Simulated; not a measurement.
**GaP: from supercell energies to defect levels (Ni on the Ga site)**

Level of theory: DFT PBE, scalar-relativistic, plane waves, PAW. Settings: 420 eV cutoff, 2×2×2 k-mesh, shifted by half a step, Gaussian smearing of 0.01 eV, collinear spin.

Host crystal, relaxed:

```
CELL_PARAMETERS angstrom
3.88110 0.00000 0.00000
-1.94055 3.36113 0.00000
0.00000 0.00000 6.39383
ATOMIC_POSITIONS crystal
Ga 0.66667 0.33333 0.49995
Ga 0.33333 0.66667 0.99995
P 0.66667 0.33333 0.87405
P 0.33333 0.66667 0.37405
```

The Ni on the Ga site was set at (0.667, 0.333, 0.500) of the host cell, in a supercell of 48 sites (1001 Å³), relaxed at fixed cell in each charge q. The host's Kohn–Sham gap is 1.29 eV and its static dielectric constant 12.4 (mean). For each charge: the supercell's free energy over the neutral one with q electrons exchanged at the valence band top, F(q) − F(0) + qE_v; the image-charge term; and the term that aligns the potential far from the defect with the host's.

```csv
q,F(q) − F(0) + qE_v (eV),image charge (eV),alignment (eV)
+1,0.036,0.164,-0.125
0,0.000,0.000,0.000
```

Problem. Add the terms and find the levels between neighbouring charges, ε(q/q′) = [A(q′) − A(q)]/(q − q′), with and without the two corrections.

Solution. A(q): 0.076 eV for +1, 0.000 eV for 0.
```
 level corrected (eV over E_v) uncorrected (eV)
(+1/0)                    -0.08             -0.04
```

As a check, a point charge in a simple cubic cell of this volume has q²αe²/(2εL) = 0.164 q² eV (e² = 14.40 eV Å, α = 2.837, L = 10.00 Å); the shape of the real cell and the anisotropy of ε can change it somewhat. The term grows as q², so it pushes donor levels down and acceptor levels up.

Problem. Which of these charges is lowest with the Fermi level at the valence band top, at mid-gap and at the conduction band bottom?

Solution. The line A(q) + qE_F that lies lowest gives the charge: 0 at E_F = 0.00 eV, 0 at E_F = 0.64 eV, 0 at E_F = 1.29 eV. (+1/0) falls outside this Kohn–Sham gap, so the change of charge isn't reached within it; the real gap is usually wider and may hold a localised level, while a level that comes from a carrier in the host's bands only marks the band edge and moves with it. In charge +1 the cell has partly filled levels, from a carrier spread over the host's bands, a defect level that the small cell broadens into a band, or a degenerate defect level that the symmetric start can't split, so the levels beside it are doubtful. Charges beyond those computed could lie lower near the band edges.

Problem. The neutral defect forms at 1.72 eV with atoms taken from and returned to the elements. What are the formation energies at those three Fermi levels, and what share of sites would hold the defect at 1200 K with E_F at mid-gap, if the host still stood at that temperature?

Solution. E_f = E_f(0) + A(q) + qE_F = 1.72, 1.72, 1.72 eV. In the dilute limit the share is exp(−E_f/k_BT) = exp(−1.715/0.1034) = 6.3×10⁻⁸, leaving out degeneracy and vibrational entropy. Both elements stand at their elemental potentials, a limit that the host or competing compounds often put out of reach. The small cell and the narrow Kohn–Sham gap leave errors of tenths of an eV or more, which change the share by orders of magnitude.

Of the two charge states computed, the neutral one is lower throughout the gap, and the corrections don't alter that order: the image-charge and alignment terms largely cancel. The (+1/0) value lies too close to the valence band edge to establish or exclude a donor level.

A reluctance to give up an electron would fit the chemistry. Nickel replacing trivalent gallium is formally Ni(III), d⁷, and further oxidation would require Ni(IV) or a hole in the mainly phosphorus 3p valence band. The partly filled t₂ shell, mixed with phosphorus p orbitals, can instead take up electrons. Nickel on the gallium site is indeed known as a deep acceptor in GaP, so the apparent neutrality at mid-gap and above probably reflects the absence of negative charge states from the set. The constant formation energy therefore doesn't show that nickel is electrically inactive. Where a negative state lies lower, the total nickel content would exceed the neutral-only estimate at the same chemical potentials.

Time and hardware: 6 of the runs behind this took 5.6 s to 14 min of wall time each (median 24 s), on 1 to 4 threads of Arm Neoverse V2 (where recorded). Among them: PBE single point, 19 s on 4 threads; PBE relaxation (2 runs), 6.2 to 14 min each on 4 threads. Launch command of the longest: `dft run input.yaml --threads 4 --pin off --max-ram 10240MiB --backend cpu --events-out ev --progress --plain --runs-dir out`. Each time covers all that its run computed. Some machines were shared with other jobs. The program was a development build.
